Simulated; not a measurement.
**I: the effect of functional**

Crystal: I.

```
I
1.0
     3.61064   -2.37895    0.00000
     3.61064    2.37895    0.00000
     0.00000    0.00000    9.72771
I
4
Direct
  0.64930 0.35070 0.38440
  0.14930 0.85070 0.11560
  0.35070 0.64930 0.61560
  0.85070 0.14930 0.88440
```

The cell isn't the ideal one: volume scaled by 0.98.

Alike in all runs:

| Quantity | Value |
| --- | --- |
| Program | unnamed code |
| Task | single point |
| Potentials or basis | all-electron LAPW, scalar-relativistic |
| Basis error allowed | 0.002 eV/atom |
| k mesh | 7 × 7 × 3 |
| Occupations | fermi-dirac, width 0.05 eV |
| Spin | no spin polarisation |

One run gave: gap on the mesh 1.29 eV; pressure -0.4 GPa; largest force 0.90 eV/Å. Which functional did it use?
A. LDA
B. PBEsol
C. r2SCAN

A.

```csv
functional,cutoff,gap on the mesh (eV),pressure (GPa),largest force (eV/Å)
LDA,258 eV (chosen from the basis error),1.29,-0.4,0.90
PBEsol,258 eV (chosen from the basis error),1.34,0.6,0.94
r2SCAN,257 eV (chosen from the basis error),1.65,1.9,0.82
```

Caveats: spin-orbit coupling is left out, which moves the levels of the heavy elements; an odd mesh through Γ misses points on the zone boundary, where band edges often lie.

Wall-clock times with 4 atoms in the input: LDA single point, 24 s on 2 threads of Arm Neoverse V2; r2SCAN single point, 28 s on 2 threads of Arm Neoverse V2; PBEsol single point, 34 s on 2 threads of Arm Neoverse V1. Each time covers all that its run computed. The hosts were shared with other jobs. The program was a development build.
